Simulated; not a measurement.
**TiGeSb: do energies and stresses tell the same story?**

All numbers below come from an electronic-structure code, DFT PBE, scalar-relativistic, plane waves, PAW.

Plane waves to 420 eV, a k mesh through Γ of 10×10×6 on the computed 6-atom cell and Gaussian smearing (0.10 eV); no spin polarisation.

Relaxed cell: P4/nmm, a = 3.727 Å, b = 3.727 Å, c = 8.258 Å, α = 90.00°, β = 90.00°, γ = 90.00°, 6 atoms in the primitive cell.

Energies at zero smearing and pressures from the stress tensor, at volumes with shape and atoms relaxed:
```csv
V (Å³/atom),E − E(first) (meV/atom),P (GPa)
16.827,0.00,16.86
17.400,-50.50,11.53
17.974,-83.46,7.03
18.548,-101.56,3.22
19.121,-107.11,0.00
19.695,-102.04,-2.72
20.268,-87.99,-5.02
21.033,-57.69,-7.53
```

**Question.** Check P = −dE/dV between neighbouring volumes, and get the bulk modulus from the pressures alone.

**Answer.** With 1 eV/Å³ = 160.2 GPa:
```
middle V (Å³/atom)  −ΔE/ΔV (GPa) mean P (GPa)
            17.113        14.106        14.194
            17.687         9.203         9.280
            18.261         5.057         5.125
            18.834         1.550         1.611
            19.408        -1.417        -1.361
            19.982        -3.924        -3.871
            20.651        -6.348        -6.275
```

The two differ by 0.09 GPa at most. The mean of two end pressures misses the average over a step by about ΔV² P″/12, up to 0.07 GPa here; with that taken off 0.02 GPa remains. Around V = 19.121 Å³/atom, the two neighbours give B = −V ΔP/ΔV = 19.121 × 5.94 / 1.147 = 99.1 GPa, against B0 = 98.6 GPa from the Birch–Murnaghan fit of the energies.

Cost: 9 runs of about 10 core-minutes in all, on AMD EPYC 9R14 (Zen 4) (shared hosts).